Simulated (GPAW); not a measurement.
## SrCd: single point with PBE

The system is SrCd.

```xyz
2
Lattice="4.0030 0.0000 0.0000 0.0000 4.0030 0.0000 0.0000 0.0000 4.0030" Properties=species:S:1:pos:R:3 pbc="T T T"
Cd    0.0000    0.0000    0.0000
Sr    2.0015    2.0015    2.0015
```

* Program: GPAW 26.7.0
* Task: single point
* Functional: PBE
* Potentials or basis: GPAW PAW data sets (gpaw-data 1.2.1)
* Cutoff: 600 eV
* Basis: pw
* k mesh: 7 × 7 × 7
* Occupations: fermi-dirac, width 0.05 eV
* Spin: no spin polarisation
* Maxiter: 150

```
Pressure               : 1.6 GPa
Band gap on the k mesh : none (metal or under the smearing width)
```

Levels at points of the mesh, in eV from the Fermi level:
```
           k point  band 8  band 9  band 10  band 11  band 12  band 13  band 14  band 15
(0.00, 0.00, 0.00)   -8.43   -8.43    -5.77     1.42     1.42     4.02     4.02     4.02
```

Wall time 12 s on 1 thread of Arm Neoverse V2 (shared host), peak memory 0.16 GiB.
